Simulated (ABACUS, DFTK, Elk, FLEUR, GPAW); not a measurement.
## Fitting the PBEsol energy curve of PbF2

```cif
data_structure
_symmetry_space_group_name_H-M 'Fm-3m'
_symmetry_Int_Tables_number 225
_cell_length_a 5.9273
_cell_length_b 5.9273
_cell_length_c 5.9273
_cell_angle_alpha 90.000
_cell_angle_beta 90.000
_cell_angle_gamma 90.000
_cell_volume 208.25
loop_
_atom_site_label
_atom_site_type_symbol
_atom_site_symmetry_multiplicity
_atom_site_Wyckoff_symbol
_atom_site_fract_x
_atom_site_fract_y
_atom_site_fract_z
_atom_site_occupancy
Pb1 Pb 4 a 0.00000 0.00000 0.00000 1
F1 F 8 c 0.25000 0.25000 0.75000 1
```

The cell was scaled at fixed shape and fractions and run with ABACUS, PseudoDojo NC SR 0.4.1 PBEsol standard, plane waves, cutoff 1143 eV; PBEsol, k mesh 8 × 8 × 8 on the cell of 3 atoms, fermi-dirac occupations of 0.05 eV, no spin polarisation, no spin-orbit coupling. Energies are those that the program minimises, any entropy of the smearing included.

```tsv
V (Å³/atom)	energy over the lowest row (meV/atom)
16.3125	9.691
16.6596	2.882
17.0067	0.000
17.3538	?
17.7008	4.325
18.0479	10.796
18.3950	19.717
```

Problem. Fit the third-order Birch-Murnaghan form, give V0, B0 and B′, and predict the energy left open.

Solution. With y = (V0/V)^(2/3), E = E0 + (9 V0 B0/16) [(y - 1)³ B′ + (y - 1)² (6 - 4y)]. Least squares through the rows shown give V0 = 17.1147 Å³/atom, E0 = -0.164 meV, B0 = 76.51 GPa (1 eV/Å³ = 160.218 GPa) and B′ = 4.82, with a largest miss of 0.001 meV. At V = 17.3538 the form with these constants gives 0.612 meV; the run gave 0.611 meV an atom. Other set-ups at this level, from all their volumes (Å³/atom, GPa): DFTK, PseudoDojo SR PBEsol 0.4.1 standard (PBEsol): V0 17.115, B0 76.57; Elk, all-electron APW+lo, large basis: V0 17.102, B0 76.01; FLEUR, all-electron, FLAPW: V0 17.096, B0 74.22; GPAW, PAW data sets generated for this functional: V0 17.060, B0 75.37.

Wall times with 3 atoms in the input, where recorded: PBEsol equation of state in GPAW, 3.6 min on one thread. The hosts were shared, so the times are rough.
